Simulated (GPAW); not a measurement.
A run of GPAW 26.7.0:

run.py

```python
import numpy as np
from ase.dft.bandgap import bandgap
from ase.io import read, write
from gpaw import GPAW, PW

atoms = read('POSCAR')

calc = GPAW(mode=PW(600),
            xc='GLLBSC',
            kpts={'size': (4, 4, 4), 'gamma': True},
            occupations={'name': 'fermi-dirac', 'width': 0.05},
            nbands=25,
            convergence={'density': 1e-05, 'energy': 1e-05},
            maxiter=150,
            txt='gpaw.txt')
atoms.calc = calc
energy = atoms.get_potential_energy()
calc.write('gs.gpw')
write('result.traj', atoms)
print('Fermi level:', round(calc.get_fermi_level(), 4), 'eV')
print(f'Gap: {bandgap(calc)[0]:.4f} eV, direct: {bandgap(calc, direct=True)[0]:.4f} eV')

dense = calc.fixed_density(kpts={'size': (6, 6, 6), 'gamma': True}, update_fermi_level=True,
                           nbands=39, convergence={'bands': 'CBM+6.0', 'eigenstates': 1e-6}, txt='dos.txt')
ef = dense.get_fermi_level()
dos = dense.dos(shift_fermi_level=False)
energies = np.linspace(ef - 14, ef + 6, 401)
spins = [None]
columns = [energies] + [dos.raw_dos(energies, spin=s, width=0.0) for s in spins]
for symbol, l in [('Sb', 0), ('Sb', 1), ('Sb', 2), ('Sn', 0), ('Sn', 1), ('Sn', 2)]:
    for s in spins:
        columns.append(sum(dos.raw_pdos(energies, a=a.index, l=l, spin=s, width=0.0)
                           for a in atoms if a.symbol == symbol))
np.savetxt('dos.dat', np.array(columns).T, fmt='%.4f')
print('Fermi level on the dense mesh:', round(ef, 4), 'eV')
```

Contents of POSCAR:

```
SnSb
1.0
    2.1534146819      1.2432745463      3.5737473948
   -2.1534146819      1.2432745463      3.5737473948
    0.0000000000     -2.4865490925      3.5737473948
Sb Sn
1 1
Direct
    0.5000000000      0.5000000000      0.5000000000
    0.0000000000      0.0000000000      0.0000000000
```

Potentials or basis: the program's PAW data sets (release 1.2.1) made for this functional, pw.

Launch:

```bash
$ OMP_NUM_THREADS=1 python run.py
```

Hardware: 1 thread of Arm Neoverse V1, with other jobs on the host.

Q: How long does it take, and how much memory?

A: Run time: 45 s on 1 thread of Arm Neoverse V1, with other jobs on the host, peak memory 0.24 GiB. Counts: scf iterations 21.
